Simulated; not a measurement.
CHF3 on a (100) slab of TaC (Fm-3m (No. 225)), 3 planes, outer planes TaC (top) and TaC (bottom), 1 a cell of 39.5 Å², relaxed and still whole (its atoms last):

```xyz
29
Lattice="6.2855 0.0000 0.0000 0.0000 6.2855 0.0000 0.0000 0.0000 24.2763" Properties=species:S:1:pos:R:3 pbc="T T T"
Ta    1.5714    1.5714    8.0000
Ta    1.5714    4.7141    8.0000
Ta    4.7141    1.5714    8.0000
Ta    4.7141    4.7141    8.0000
C     3.1428    3.1428    8.0000
C     3.1428    0.0000    8.0000
C     0.0000    3.1428    8.0000
C     0.0000    0.0000    8.0000
Ta    3.1743    3.1731   10.1693
Ta    3.1750   -0.0293   10.1654
Ta   -0.0325    3.1723   10.1651
Ta   -0.0320   -0.0297   10.1646
C     4.7138    4.7143   10.1242
C     4.7135    1.5716   10.1284
C     1.5714    4.7142   10.1300
C     1.5715    1.5717   10.1335
Ta    4.7167    4.7167   12.2621
Ta    4.7163    1.5682   12.2418
Ta    1.5669    4.7180   12.2410
Ta    1.5684    1.5692   12.2438
C     0.0063    0.0067   12.4487
C     0.0071    3.1367   12.4458
C     3.1346    0.0062   12.4519
C     3.1354    3.1366   12.4600
F     4.7446    4.7021   14.8940
C     4.0095    3.7606   15.5886
F     3.7055    4.2965   16.7789
F     4.8004    2.6879   15.7748
H     3.1190    3.4989   14.9983
```

Computed with DFT PBE+D3(BJ), scalar-relativistic, plane waves, PAW. Settings: cutoff 420 eV, Γ-centred mesh 3×3×1 on the computed 29-atom cell, Gaussian smearing of 0.10 eV; no spin polarisation. A dipole correction removes the field between periodic images along c.

It binds with 0.33 eV a molecule against the clean slab and the free molecule (no zero-point or thermal terms); its shortest contact is H–C 2.56 Å. Take first-order desorption with no barrier to adsorption, no reaction on the face and an assumed prefactor of 10^13 s⁻¹.

(1) How long does a molecule stay at 573 K?

(2) Where does its peak lie in a desorption experiment heated at 5 K/s?

(3) Is this physisorption or chemisorption?

## Answers

(1) τ = ν⁻¹·exp(E/k_BT) with k_BT = 0.0494 eV: E/k_BT = 6.7, so τ ≈ 8×10^-11 s. At about one hit a site a second (10⁻⁶ mbar) the coverage is near τ × 1 s⁻¹, so a layer needs more than atmospheric pressure.

(2) The peak obeys E/(k_B·T_p²) = (ν/β)·exp(−E/k_BT_p). Solving gives T_p ≈ 129 K (E/k_BT_p = 29.8). An error of 0.1 eV in E moves it by about 39 K, and larger molecules have larger prefactors, which lowers it.

(3) The tightest contact, F–Ta 2.63 Å, is 1.16 times the sum of covalent radii, and deformation and lateral interaction add up to +0.02 eV; about 0.03 e cross the plane between them. It lies between the two: closer or more distorted than a van der Waals contact, longer than a covalent bond.

Wall-clock times, where recorded: PBE+D3(BJ) cell relaxation (2 atoms), 4.9 s; PBE+D3(BJ) single point (3 runs, 5 to 29 atoms), 3.4 to 30 s each; PBE+D3(BJ) relaxation (4 runs, 5 to 29 atoms), 15 s to 16 min each. They ran on 4 threads of various Arm Neoverse and Intel Xeon processors. Launch command of the longest: `dft run input.yaml --threads 4 --pin off --max-ram 10240MiB --backend cpu --events-out ev --progress --plain --runs-dir out`. The times give a sense of scale, and aren't a controlled comparison. The hosts were shared with other jobs. The program was a development build.
